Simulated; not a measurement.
Input and command of a calculation (plane waves; scalar-relativistic PAW potentials unless the input names others):

```yaml
crystal:
  lattice:
    - [-2.5064381127, 0.0, 0.0]
    - [-1.2532190563, -2.1706390786, 0.0]
    - [-0.6267348501, -0.3618455344, 13.233694904]
  atoms:
    - { symbol: B, position: [0.1874708333, 0.1874708333, 0.875] }
    - { symbol: B, position: [0.2708208333, 0.2708208333, 0.375] }
    - { symbol: B, position: [0.6458291667, 0.6458291667, 0.125] }
    - { symbol: B, position: [0.5624791667, 0.5624791667, 0.625] }
    - { symbol: "N", position: [0.3124958333, 0.3124958333, 0.125] }
    - { symbol: "N", position: [0.2291458333, 0.2291458333, 0.625] }
    - { symbol: "N", position: [0.5208041667, 0.5208041667, 0.875] }
    - { symbol: "N", position: [0.6041541667, 0.6041541667, 0.375] }
basis:
  ecutwfc: 420
kpoints:
  mp_grid: { grid: [10, 10, 2] }
hamiltonian:
  xc: pbe
  dispersion: d3bj
scf:
  occupations: { method: gaussian, width: 0.05 }
  max_iter: 50
output:
  forces: true
  eigenvalues: true
  stress: true
magnetization:
  spin_polarized: true
  initial_magnetization: 40
```

```bash
dft run input.yaml --threads 2 --pin off --max-ram 5120MiB --backend cpu --events-out ev --progress --plain --runs-dir out
```

Abridged log:
```
Pseudopotentials: kind: paw
Pseudopotential: B, paw, valence charge 3, recommended cutoff 420 eV (normal)
Pseudopotential: N, paw, valence charge 5, recommended cutoff 420 eV (normal)
Functional definition: PBE
Crystal: 8 atoms, lattice volume = 71.999 Å³
Basis set: ecut = 420 eV, 1397 PW (Γ), exchange–correlation on 36×36×180 points (8 copies of the dense FFT grid, shifted against one another)
Bands: 44, of which v1, the nominal top of the filled ones, is band 16 counted from 1 (15 counted from 0)
Symmetry: 4 space group operations
Space group: C2/m (ITA 12), of the structure as read, at distance tolerance 4.2e-5 Å
Magnetic group: BNS 12.58 (UNI 65), of the structure as read, at distance tolerance 4.2e-5 Å
k-points: 62 of 200
Initial density: superposition of atomic densities (chi_scale 0.1, normalization cell, long waves kept (reshape's long-wave potential 0.01 eV rms))
Starting moments: Σ|m| = 40 μB on 8 of 8 sites
Initial wavefunctions: pseudopotential atomic-orbital guess
Functional: x = pbe(κ = 0.804, μ = 0.21951497), c = pbe(β = 0.06672455)
SCF iter   1: F=—  HF=-2116.269136 eV  |F-HF|=—  |Δ(HF+E_count)|=         —  Δρ=3.61e-1 (↑2.82e-1 ↓3.61e-1) dr2=1.09e1  dr2_m=6.65e1  M=1.616 μB ∫|m|=2.383 μB  β_m=0.30  ethr=3.10e-3  ⟨swp⟩=8.2  Hψ=26805  notcnv=0  defer=52
spin=Collinear: Kerker preconditioning applied to the charge; magnetization (m = ρ↑ − ρ↓) channel mixes plain (no charge-response kernel on spin).
SCF iter   2: F=—  HF=-2145.645357 eV  |F-HF|=—  |Δ(HF+E_count)|=    2.94e1  Δρ=2.70e-1 (↑2.11e-1 ↓2.70e-1) dr2=7.34e0  dr2_m=3.71e1  M=0.000 μB ∫|m|=1.690 μB  β_m=0.30  ethr=3.10e-3  ⟨swp⟩=2.8  Hψ=11564  notcnv=0  defer=1232
SCF iter   3: F=—  HF=-2158.967127 eV  |F-HF|=—  |Δ(HF+E_count)|=    1.33e1  Δρ=1.92e-1 (↑1.92e-1 ↓1.50e-1) dr2=3.35e0  dr2_m=1.85e1  M=0.064 μB ∫|m|=1.264 μB  β_m=0.30  ethr=3.10e-3  ⟨swp⟩=4.2  Hψ=12684  notcnv=0  defer=1226
SCF iter   4: F=—  HF=-2164.681392 eV  |F-HF|=—  |Δ(HF+E_count)|=    5.71e0  Δρ=1.27e-1 (↑1.27e-1 ↓1.14e-1) dr2=5.44e-1  dr2_m=9.39e0  M=0.000 μB ∫|m|=1.050 μB  β_m=0.30  ethr=3.10e-3  ⟨swp⟩=2.8  Hψ=9787  notcnv=0  defer=1249
SCF iter   5: F=—  HF=-2167.683675 eV  |F-HF|=—  |Δ(HF+E_count)|=    3.00e0  Δρ=8.68e-2 (↑8.27e-2 ↓8.68e-2) dr2=4.90e-2  dr2_m=4.73e0  M=0.000 μB ∫|m|=0.829 μB  β_m=0.30  ethr=1.70e-3  ⟨swp⟩=2.6  Hψ=8354  notcnv=0  defer=1251
SCF iter   6: F=—  HF=-2169.196869 eV  |F-HF|=—  |Δ(HF+E_count)|=    1.51e0  Δρ=6.24e-2 (↑5.93e-2 ↓6.24e-2) dr2=2.46e-2  dr2_m=2.44e0  M=0.000 μB ∫|m|=0.657 μB  β_m=0.30  ethr=1.53e-4  ⟨swp⟩=3.1  Hψ=10474  notcnv=0  defer=1246
SCF iter   7: F=—  HF=-2169.948074 eV  |F-HF|=—  |Δ(HF+E_count)|=   7.51e-1  Δρ=4.40e-2 (↑4.40e-2 ↓4.35e-2) dr2=1.96e-3  dr2_m=1.27e0  M=0.000 μB ∫|m|=0.525 μB  β_m=0.30  ethr=7.67e-5  ⟨swp⟩=2.6  Hψ=7793  notcnv=0  defer=1246
SCF iter   8: F=—  HF=-2170.321817 eV  |F-HF|=—  |Δ(HF+E_count)|=   3.74e-1  Δρ=3.18e-2 (↑3.16e-2 ↓3.18e-2) dr2=1.50e-4  dr2_m=6.62e-1  M=0.000 μB ∫|m|=0.420 μB  β_m=0.30  ethr=6.11e-6  ⟨swp⟩=2.1  Hψ=8127  notcnv=0  defer=1248
Mixer restart at iter 8: flushing history
spin-set hold released at iteration 8 (site moments contracting): the magnetisation degrees of freedom join the quasi-Newton model from the next iteration; the mixer history was flushed
   ...
SCF iter  14: F=—  HF=-2170.730476 eV  |F-HF|=—  |Δ(HF+E_count)|=   1.18e-2  Δρ=1.23e-4 (↑2.77e-5 ↓1.23e-4) dr2=4.71e-6  dr2_m=2.66e-6  M=0.000 μB ∫|m|=0.001 μB  β_m=0.77  ethr=1.68e-7  ⟨swp⟩=1.9  Hψ=5921  notcnv=0  defer=1250
SCF iter  15: F=—  HF=-2170.730477 eV  |F-HF|=—  |Δ(HF+E_count)|=   7.01e-7  Δρ=1.07e-4 (↑1.18e-5 ↓1.07e-4) dr2=2.25e-6  dr2_m=2.05e-6  M=0.000 μB ∫|m|=0.001 μB  β_m=0.89  ethr=1.47e-8  ⟨swp⟩=1.4  Hψ=4573  notcnv=0  defer=1250
SCF iter  16: F=—  HF=-2170.730478 eV  |F-HF|=—  |Δ(HF+E_count)|=   1.70e-6  Δρ=7.75e-5 (↑3.02e-6 ↓7.75e-5) dr2=1.38e-6  dr2_m=9.98e-7  M=0.000 μB ∫|m|=0.000 μB  β_m=0.78  ethr=7.03e-9  ⟨swp⟩=2.0  Hψ=5656  notcnv=0  defer=1250
SCF iter  17: F=—  HF=-2170.730479 eV  |F-HF|=—  |Δ(HF+E_count)|=   3.16e-7  Δρ=6.57e-5 (↑1.50e-6 ↓6.57e-5) dr2=9.20e-7  dr2_m=7.25e-7  M=0.000 μB ∫|m|=0.000 μB  β_m=0.71  ethr=4.30e-9  ⟨swp⟩=1.0  Hψ=4215  notcnv=0  defer=1250
SCF iter  18: F=—  HF=-2170.730479 eV  |F-HF|=—  |Δ(HF+E_count)|=   5.77e-7  Δρ=3.89e-5 (↑3.76e-6 ↓3.89e-5) dr2=3.20e-7  dr2_m=2.63e-7  M=0.000 μB ∫|m|=0.000 μB  β_m=0.85  ethr=2.87e-9  ⟨swp⟩=1.5  Hψ=5037  notcnv=0  defer=1250
SCF iter  19: F=—  HF=-2170.730480 eV  |F-HF|=—  |Δ(HF+E_count)|=   3.62e-7  Δρ=1.34e-6 (↑1.22e-6 ↓1.34e-6) dr2=9.47e-10  dr2_m=6.67e-10  M=0.000 μB ∫|m|=0.000 μB  β_m=0.88  ethr=3.13e-10  ⟨swp⟩=9.9  Hψ=27617  notcnv=0
SCF iter  20: F=—  HF=-2170.730480 eV  |F-HF|=—  |Δ(HF+E_count)|=   1.04e-9  Δρ=1.42e-6 (↑3.26e-7 ↓1.42e-6) dr2=5.50e-10  dr2_m=3.37e-10  M=0.000 μB ∫|m|=0.000 μB  β_m=0.80  ethr=2.96e-12  ⟨swp⟩=2.8  Hψ=8455  notcnv=0
SCF iter  21: F=-2170.730480 eV  HF=-2170.730480 eV  |F-HF|=6.28e-11  |Δ(HF+E_count)|=  3.77e-10  Δρ=3.29e-7 (↑1.66e-7 ↓3.29e-7) dr2=1.11e-10  dr2_m=1.82e-11  M=0.000 μB ∫|m|=0.000 μB  ethr=1.72e-12  ⟨swp⟩=2.0  Hψ=7938  notcnv=0
SCF 1 converged in 21 iterations: F = -2170.730480 eV  dr2 = 1.11e-10
WARN: the starting moments were not kept: the SCF closed with an absolute magnetisation of 3.5e-6 μB, where they sum to 40 μB in size (8 sites). That is at most 0.1 of that sum. Measured as dr2_m measures the in/out step, that magnetisation stands 1.6e-12 eV from none, at or under the dr2_threshold of 1.0e-7 eV: it is no larger than a step whose dr2_m would equal this threshold. The system may hold no moment; this SCF shows only that its start led to no more than that. To try another start: raise the starting moments (crystal.atoms[].spin, magnetization.per_species, magnetization.initial_magne ...
SCF converged after 21 iterations
Magnetization: 0.0000 μB (16.0000 up, 16.0000 down)
Absolute magnetization: 0.0000 μB (∫|ρ↑−ρ↓|, with the PAW one-centre terms)
Spin contamination: 0.0000 ħ² per cell (⟨S²⟩ above its minimum at these occupations)
Per-site moments (μB) at R_I (Å): [(1.40772416e-7, 0.59692574), (1.09543590e-7, 0.59692574), (1.40772416e-7, 0.59692574), (1.09543590e-7, 0.59692574), (-2.25037327e-7, 0.59692574), (-2.88188065e-7, 0.59692574), (-2.25037327e-7, 0.59692574), (-2.88188065e-7, 0.59692574)]
Free energy (F): -2170.730480 eV
Harris-Foulkes:  -2170.730480 eV  (|F-HF|=6.28e-11)
Internal energy: -2170.730480 eV  (E = F + TS)
E sigma→0 (E₀):  -2170.730480 eV
Fermi energy:    6.891764 eV
  E_disp       = -1.132117  (pairwise vdW)
--- Forces (eV/Å), atoms counted from 1 ---
  atom   1  B      0.00386535     0.00223166    -0.02785721
  atom   2  B      0.00011883     0.00006861     0.00027830
  atom   3  B     -0.00386535    -0.00223166     0.02785721
  atom   4  B     -0.00011883    -0.00006861    -0.00027830
  atom   5  N      0.03363059     0.01941663     0.01549653
  atom   6  N      0.00009834     0.00005678    -0.00024772
  atom   7  N     -0.03363059    -0.01941663    -0.01549653
  atom   8  N     -0.00009834    -0.00005678     0.00024772
--- Stress (GPa, compression-positive) ---
       -0.065347       0.069778       0.219266
        0.069778      -0.145920       0.126593
        0.219265       0.126593       0.315396
  P = ⅓ Tr σ = 0.0347 GPa (0.347 kbar)
```

Apart from outputs and empty bands, the input differs from a reference run on usual settings in magnetization: not typed → {"spin_polarized": true, "initial_magnetization": 40}; scf.max_iter: not typed → 50. The reference, at the same geometry (not necessarily relaxed), gave pressure 0.04 GPa, largest force 0.042 eV/Å, gap on the mesh 4.00 eV. This run converged in 21 SCF iterations (reference: 6) with an energy at zero smearing within 0.01 meV/atom of the reference's, pressure 0.03 GPa, largest force 0.042 eV/Å, gap on the mesh 4.00 eV.

It took 19 s on 2 threads of Arm Neoverse V1 (shared host), peak memory 0.5 GiB.